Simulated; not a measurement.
# TiPt: all-electron results

```yaml
crystal:
  lattice:
    - [3.19200, 0.00000, 0.00000]
    - [0.00000, 3.19200, 0.00000]
    - [0.00000, 0.00000, 3.19200]
  atoms:
    - { symbol: Ti, position: [0.50000, 0.50000, 0.50000] }
    - { symbol: Pt, position: [0.00000, 0.00000, 0.00000] }
```

Atom numbers follow the list: Ti1, Pt2.

The cell comes from COD entry 1523470, which wasn't checked; take it as a given geometry.

No spin–orbit coupling, which matters for the heavy atoms here.

Methods: DFT, PBEsol, all-electron LAPW, scalar-relativistic; DFT, PBEsol, PAW with the program's default frozen-core files, scalar-relativistic.

For LAPW: a Γ-centred 10×10×10 k mesh, Fermi–Dirac smearing of 0.05 eV, basis error target 0.5 meV/atom, no spin polarisation. PAW takes a cutoff of 420 eV at this cell (files made with PBE, cores remade for this functional). The runs share mesh, smearing and spin set-up. Values come from LAPW unless marked.

| Property | Result |
| --- | --- |
| Pressure at this cell | -8.78 GPa |
| Band gap | none: bands cross the Fermi level, a metal |
| Density of states at the Fermi level (0.2 eV bin) | 2.70 states/eV per cell |
| Löwdin charges (with 0.30 e of the cell spilling out of the atomic basis, so their sizes and signs hang on that basis) | Ti1 0.30, Pt2 0.00 e |
| Bader charges (from the PAW run) | Ti1 +1.45, Pt2 -1.45 e |
| Volume per atom | 109.7 bohr³ |

Run times: of two timed runs behind this (inputs of 2 atoms), the shorter needed 13 s of wall time and the longer 34 s, on one thread of Arm Neoverse V2. Launch command: `dft run input.yaml --threads 1 --pin off --max-ram 3072MiB --backend cpu --events-out ev --progress --plain --runs-dir out`. The hosts were shared, so the times are rough. The program was a development build.
